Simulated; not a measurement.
**Computed properties of HgI (I4/mmm)**

All numbers come from a PAW code. Calculated for a static, non-magnetic cell.

Structure: a 4-atom cell of HgI started from a crystallographic database, at its r2SCAN+rVV10 minimum. The symmetry is I4/mmm (No. 139, tetragonal); a = 4.890 Å, c = 11.753 Å in the conventional setting, 35.13 Å³ an atom. Hg is surrounded by 1 Hg at 2.61 Å and 1 I at 2.77 Å; I is surrounded by 1 Hg at 2.77 Å.

```cif
data_structure
_symmetry_space_group_name_H-M 'I4/mmm'
_symmetry_Int_Tables_number 139
_cell_length_a 4.8901
_cell_length_b 4.8901
_cell_length_c 11.7527
_cell_angle_alpha 90.000
_cell_angle_beta 90.000
_cell_angle_gamma 90.000
_cell_volume 281.04
loop_
_atom_site_label
_atom_site_type_symbol
_atom_site_symmetry_multiplicity
_atom_site_Wyckoff_symbol
_atom_site_fract_x
_atom_site_fract_y
_atom_site_fract_z
_atom_site_occupancy
Hg1 Hg 4 e 0.00000 0.00000 0.11115 1
I1 I 4 e 0.00000 0.00000 0.34669 1
```

Relaxed lattice by functional, symmetry kept:
```
  functional  k mesh  a (Å)   c (Å)  volume (Å³/atom)
  PBE-D3(BJ)   6×6×6  4.865  11.783             34.86
r2SCAN+rVV10   6×6×6  4.890  11.753             35.13
      PBE-D4   6×6×6  4.862  11.781             34.80
```

On this one geometry the levels give:

| level | k mesh | gap (eV) | kind | edges | least direct gap (eV) |
| --- | --- | --- | --- | --- | --- |
| LDA | 8×8×8 | 1.26 | indirect | (0.195, -0.198, 0.198) → Γ–M (0.62) | 1.80 |
| PBE | 8×8×8 | 1.40 | indirect | S₀–Γ (0.30) → Γ–M (0.60) | 1.94 |
| PBE+SOC | 8×8×8 | 1.33 | indirect | (0.195, -0.198, 0.198) → Γ–M (0.62) | 1.72 |
| r2SCAN | 8×8×8 | 1.71 | indirect | (0.195, -0.198, 0.198) → Γ–M (0.62) | 2.20 |

PBE: smearing of 0.02 eV; the others have fixed occupations.
Wave cutoffs: 420 eV, 500 eV (r2SCAN).
Points off the special ones are mesh points or PBE's searched band edges, reused at the other levels.

With r2SCAN the valence top lies at k = (0.195, -0.198, 0.198) and the conduction bottom at Γ–M (0.62 of the way from Γ), 1.71 eV higher; the smallest vertical gap, at Γ–M (0.62 of the way from Γ), is 2.20 eV. Spin-orbit coupling changes the PBE gap by -0.07 eV, to 1.33 eV.

Spin-orbit coupling moves the least or the direct gap by up to 0.22 eV, so it has to be included where a tenth of an eV counts. Among these functionals the gap stays indirect.

Only the levels marked +SOC include spin-orbit coupling.

Coordinates of k points refer to the reciprocal vectors of the primitive cell of the runs.

Run times: 7 timed runs behind this (inputs of 4 atoms) needed 20 s to 3.7 min of wall time each (median 57 s), on 2 threads (processor not recorded). For example: LDA single point, 20 s; PBE-D4 relaxation, 23 s; PBE band structure, 29 s; PBE-D3(BJ) relaxation, 57 s; r2SCAN single point, 58 s; r2SCAN+rVV10 relaxation, 3.2 min. Launch command: `dft run input.yaml --threads 2 --pin off --max-ram 2211MiB --backend cpu --events-out ev --progress --plain --runs-dir out`. The times give a sense of scale, and aren't a controlled comparison. The program was a development build.
